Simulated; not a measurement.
# LiAg3: do energies and stresses tell the same story?

Method: DFT r2SCAN, scalar-relativistic, plane waves, PAW.

Plane waves to 500 eV, a k mesh through Γ of 14×14×14 on the computed 4-atom cell and Gaussian smearing (0.10 eV); no spin polarisation.

Relaxed cell: I4/mmm, a = 4.035 Å, b = 4.035 Å, c = 8.136 Å, α = 90.00°, β = 90.00°, γ = 90.00°, 4 atoms in the primitive cell. Whether it is the stable form of this composition wasn't checked.

Energies at zero smearing and pressures from the stress tensor, at volumes with shape and atoms relaxed:
| V (Å³/atom) | E − E(first) (meV/atom) | P (GPa) |
| --- | --- | --- |
| 15.563 | 0.00 | 5.60 |
| 16.060 | -12.41 | 2.53 |
| 16.557 | -16.15 | 0.00 |
| 17.054 | -12.79 | -2.07 |
| 17.550 | -3.62 | -3.77 |

Task: Check P = −dE/dV between neighbouring volumes, and get the bulk modulus from the pressures alone.

Result: With 1 eV/Å³ = 160.2 GPa:
```json
{"middle V (Å³/atom)": "15.812", "−ΔE/ΔV (GPa)": "4.001", "mean P (GPa)": "4.061"}
{"middle V (Å³/atom)": "16.308", "−ΔE/ΔV (GPa)": "1.208", "mean P (GPa)": "1.263"}
{"middle V (Å³/atom)": "16.805", "−ΔE/ΔV (GPa)": "-1.082", "mean P (GPa)": "-1.036"}
{"middle V (Å³/atom)": "17.302", "−ΔE/ΔV (GPa)": "-2.959", "mean P (GPa)": "-2.924"}
```

The two differ by 0.06 GPa at most. The mean of two end pressures misses the average over a step by about ΔV² P″/12, up to 0.05 GPa here; with that taken off 0.01 GPa remains. Around V = 16.557 Å³/atom, the two neighbours give B = −V ΔP/ΔV = 16.557 × 4.60 / 0.993 = 76.6 GPa, against B0 = 76.2 GPa from the Birch–Murnaghan fit of the energies.

Cost: 6 runs of about 12 core-minutes in all, on Intel Xeon 6975P-C (Granite Rapids) (shared hosts).